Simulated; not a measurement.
Here is a calculation.

The input input.yaml:

```yaml
crystal:
  lattice:
    - [0.0, 2.23455, 2.23455]
    - [2.23455, 0.0, 2.23455]
    - [2.23455, 2.23455, 0.0]
  atoms:
    - { symbol: Nb, position: [0.0, 0.0, 0.0] }
    - { symbol: C, position: [0.5, 0.5, 0.5] }
hamiltonian:
  xc: pbe
  pseudopotentials: { kind: paw }
kpoints:
  mp_grid: { grid: [10, 10, 10] }
scf:
  occupations: { method: gaussian, width: 0.02 }
output:
  forces: true
  stress: true
  eigenvalues: true
```

Potentials or basis: built-in PAW.

Launch:

```bash
$ dft run input.yaml --threads 2 --pin off --max-ram 5632MiB --backend cpu --events-out ev --progress --plain --runs-dir out
```

Q: What does it give for the pressure?

A: 3.2 GPa.

Q: What does it give for the band gap on the k mesh?

A: None (metal or under the smearing width).

Time and hardware: the PBE single point behind this (2 atoms in its input) took 0.27 s of wall time on 2 threads of AMD EPYC 9R45 (Zen 5), with a peak memory of 0.33 GiB. The host was shared, and the program was a development build.
